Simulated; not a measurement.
In under changes of volume

One of the cells (26.144 Å³/atom); the others are scaled copies at fixed shape and fractional positions:

```
In
1.0
    -1.62547    1.62547    2.47370
     1.62547   -1.62547    2.47370
     1.62547    1.62547   -2.47370
In
1
Direct
  0.00000 0.00000 0.00000
```

| Item | Value |
| --- | --- |
| Program | unnamed code |
| Functional | r2SCAN |
| Potentials or basis | all-electron LAPW, scalar-relativistic |
| Cutoff | 179 eV (chosen from the basis error) |
| Basis error allowed | 0.001 eV/atom |
| k mesh | 11 × 11 × 11 |
| Occupations | fermi-dirac, width 0.05 eV |
| Spin | no spin polarisation |

| volume (Å³/atom) | energy over the lowest point (meV/atom) | pressure (GPa) |
| --- | --- | --- |
| 24.575 | 16.72 | 3.4 |
| 25.098 | 7.63 | 2.2 |
| 25.621 | ? | ? |
| 26.144 | 0.00 | 0.2 |
| 26.666 | 0.62 | -0.6 |
| 27.189 | 3.71 | -1.3 |
| 27.712 | 9.00 | -1.9 |

Q: What does the run at 25.621 Å³/atom give?

A: Energy over the lowest point 2.19 meV/atom; pressure 1.2 GPa.

Worked out: A Birch-Murnaghan fit of order 3 (a polynomial in V^(-2/3)) to the other rows has its minimum at 26.28 Å³/atom with B0 = V·E''(V) = 42 GPa and B' = 5.5 at fixed shape and positions, which overstates the stiffness. It gives 2.21 meV/atom at 25.621 Å³/atom, against the run's 2.19, and -dE/dV = 1.1 GPa, against 1.2.

Energies are extrapolated to zero smearing.

Cost: 6 timed runs behind this (r2SCAN single point) took 7.4 to 8 s of wall time each (median 7.5 s), on one thread of Intel Xeon Platinum 8488C (Sapphire Rapids). Launch command: `dft run input.yaml --threads 1 --pin off --max-ram 3072MiB --backend cpu --events-out ev --progress --plain --runs-dir out`. The hosts were shared, so the times are rough. The program was a development build.
